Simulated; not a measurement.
**CsCaH3 in 6 trial structures**

CsCaH3 was placed in 6 structures, taken from a database of computed structures, borrowed from other compounds or built from prototypes, and relaxed with PBEsol and then r2SCAN+rVV10, symmetry kept. Energies are static, from a final single point; gaps are the least over its mesh and special points. Computed values for non-magnetic cells; some structures come from databases, others from prototypes and may be hypothetical.

```
                        start   ends in  volume (Å³/atom)  energy, r2SCAN+rVV10 (meV/atom)  gap, r2SCAN+rVV10 (eV)     shaken (PBEsol)
         NaFeF3 type (No. 63)      Cmcm             20.18                               79                    3.36          not tested
        NaNbO3 type (No. 148)       R-3             21.83                               69                    3.49          not tested
        CsInF3 type (No. 225)     Pm-3m             19.13                                0                    3.57          not tested
        NaNbO3 type (No. 161)     Pm-3m             19.13                                0                    3.57          not tested
database cell Pm-3m (5 atoms)     Pm-3m             19.13                                0                    3.57  returns (10 atoms)
         KVCl3 type (No. 194)  P6_3/mmc             23.16                              113                    3.73          not tested
```
Energies count from the lowest cell; the last column tells what a randomly displaced small cell does when relaxed without symmetry, which tests only the distortions that fit it.

Of the symmetric cells the lowest is the one started from database cell Pm-3m (5 atoms), which ends in Pm-3m (No. 221), 69 meV an atom below the next (NaNbO3 type (No. 148)). Other structures, not tried here, could lie lower.

The start from CsInF3 type (No. 225), NaNbO3 type (No. 161) relaxes into the same structure as database cell Pm-3m (5 atoms).

The cells in order of energy (the first three):
- database cell Pm-3m (5 atoms): Pm-3m, 19.13 Å³ an atom. Cs has 12 H at 3.23 Å; Ca has 6 H at 2.29 Å; H has 2 Ca at 2.29 Å and 4 Cs at 3.23 Å.
- NaNbO3 type (No. 148): R-3, 21.83 Å³ an atom. Cs is surrounded by 6 H at 3.02–3.12 Å; Ca is surrounded by 6 H at 2.27–2.29 Å; H is surrounded by 2 Ca at 2.27–2.29 Å and 2 Cs at 3.02–3.12 Å.
- NaFeF3 type (No. 63): Cmcm, 20.18 Å³ an atom. Around Cs lie 8 H at 3.04–3.15 Å; around Ca lie 6 H at 2.28–2.34 Å; around H lie 2 Ca at 2.28 Å and 2 Cs at 3.10 Å; around H lie 2 Ca at 2.34 Å and 3 Cs at 3.04–3.15 Å.

The lowest symmetric cell:
```
CELL_PARAMETERS angstrom
4.57347 0.00000 0.00000
0.00000 4.57347 0.00000
0.00000 0.00000 4.57347
ATOMIC_POSITIONS crystal
Cs 0.00000 0.00000 0.00000
Ca 0.50000 0.50000 0.50000
H 0.50000 0.00000 0.50000
H 0.00000 0.50000 0.50000
H 0.50000 0.50000 0.00000
```

The runs are scalar-relativistic, without spin-orbit coupling.

Wall time of the runs with 5 to 10 atoms in the input: r2SCAN+rVV10 single point (6 runs), 7.4 to 27 s each; PBEsol relaxation (7 runs), 2.6 to 31 s each; r2SCAN+rVV10 relaxation (6 runs), 16 to 79 s each. They ran on 2 to 4 threads of various Arm Neoverse and Intel Xeon processors. Launch command of the longest: `dft run input.yaml --threads 4 --pin off --max-ram 4608MiB --backend cpu --events-out ev --progress --plain --runs-dir out`. The times give a sense of scale, and aren't a controlled comparison. The hosts were shared, and the program was a development build.
